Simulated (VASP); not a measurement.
Input of a VASP 6.6.1 run:

Contents of run.py:

```python
from ase.calculators.vasp import Vasp
from ase.dft.bandgap import bandgap
from ase.spacegroup import crystal

atoms = crystal(
    ['Ti', 'S'],
    basis=[[0.0, 0.0, 0.0], [0.6666666667, 0.3333333333, 0.75]],
    spacegroup=164,
    setting=1,
    cellpar=[3.412, 3.412, 5.695, 90.0, 90.0, 120.0],
    primitive_cell=True,
)
calc = Vasp(
    directory='calc',
    xc='pbe',
    pp='PBE',
    setups='materialsproject',
    prec='Accurate',
    encut=520,
    ediff=1e-06,
    ismear=0,
    sigma=0.05,
    lreal=False,
    lasph=True,
    nelm=100,
    algo='Normal',
    isif=2,
    lwave=False,
    lcharg=False,
    kpts=[9, 9, 5],
    gamma=True,
    nbands=18,
)
atoms.calc = calc

print('energy (eV):', atoms.get_potential_energy())
print('free energy (eV):', atoms.get_potential_energy(force_consistent=True))
print('forces (eV/A):')
print(atoms.get_forces())
print('stress (eV/A^3, Voigt):', atoms.get_stress())
print('Fermi level (eV):', calc.get_fermi_level())
gap, top, bottom = bandgap(calc)
print('band gap (eV):', gap, 'from (spin, k, band)', top, 'to', bottom)
```

Potentials or basis: VASP PAW PBE potentials, release 64 (Ti_pv, S).

The run is started by

```console
$ python run.py
```

**Question.** Predict the band gap on the k mesh.

**Answer.** None (metal or under the smearing width).

**Question.** Estimate the largest force.

**Answer.** 0.113 eV/Å.

**Question.** Predict the pressure.

**Answer.** 0.4 GPa.

Forces on the atoms (eV/Å):
```
Ti   0.000  0.000  0.000
S    0.000  0.000  0.113
S    0.000  0.000 -0.113
```

Cost: the PBE single point behind this (3 atoms in its input) needed 28 s on one MPI rank of Intel Xeon Platinum 8559C (Emerald Rapids). The host was shared with other jobs.
